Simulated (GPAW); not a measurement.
Input of a GPAW 26.7.0 run:

File run.py:

```python
from ase.eos import EquationOfState
from ase.io import Trajectory, read
from ase.units import GPa
from gpaw import GPAW, PW

atoms = read('POSCAR')

traj = Trajectory('eos.traj', 'w')
volumes, energies = [], []
for x in [0.94, 0.96, 0.98, 1.0, 1.02, 1.04, 1.06]:
    a = atoms.copy()
    a.set_cell(atoms.cell * x**(1 / 3), scale_atoms=True)
    calc = GPAW(mode=PW(600),
                xc='PBE',
                kpts={'size': (10, 10, 10), 'gamma': True},
                occupations={'name': 'fermi-dirac', 'width': 0.05},
                nbands=11,
                convergence={'density': 1e-05, 'energy': 1e-05},
                maxiter=150,
                txt=f'eos-{x:.2f}.txt')
    a.calc = calc
    energies.append(a.get_potential_energy(force_consistent=True))
    volumes.append(a.get_volume())
    p = -a.get_stress()[:3].mean() / GPa
    calc.write(f'eos-{x:.2f}.gpw')
    traj.write(a)
    print(f'{x:.2f} {volumes[-1]:10.4f} A^3 {energies[-1]:14.6f} eV {p:9.3f} GPa', flush=True)

v0, e0, B = EquationOfState(volumes, energies, eos='birchmurnaghan').fit()
print(f'V0 = {v0:.4f} A^3, E0 = {e0:.6f} eV, B0 = {B / GPa:.2f} GPa')
```

Contents of POSCAR:

```
GaAs
1.0
   -2.4780500000      2.6317040000      1.4848330000
    2.4780500000     -2.6317040000      1.4848330000
    2.4780500000      2.6317040000     -1.4848330000
As Ga
1 1
Direct
    0.9524160000      0.9524160000      0.0000000000
    0.6020630000      0.1020630000      0.5000000000
```

Potentials or basis: GPAW PAW data sets (gpaw-data 1.2.1), pw.

Launch:

```sh
$ OMP_NUM_THREADS=1 python run.py
```

Problem. Predict the pressure derivative of the bulk modulus.

Solution. 4.5.

Problem. Predict the bulk modulus at fixed shape and positions.

Solution. 67 GPa.

Problem. Estimate the equilibrium volume.

Solution. 19.37 Å³/atom.

Energy against volume, from the lowest point:
```csv
volume (Å³/atom),energy (meV/atom)
18.205,16.45
18.592,7.07
18.979,1.73
19.367,0.00
19.754,1.52
20.141,5.95
20.529,12.96
```

Caveat: the cell was scaled at fixed shape and fractional positions, which overstates the stiffness of a crystal with free parameters, most of all of layers and chains.

Run time: the PBE equation of state behind this (2 atoms in its input) took 4.9 min on one thread of Arm Neoverse V2. The host was shared with other jobs.
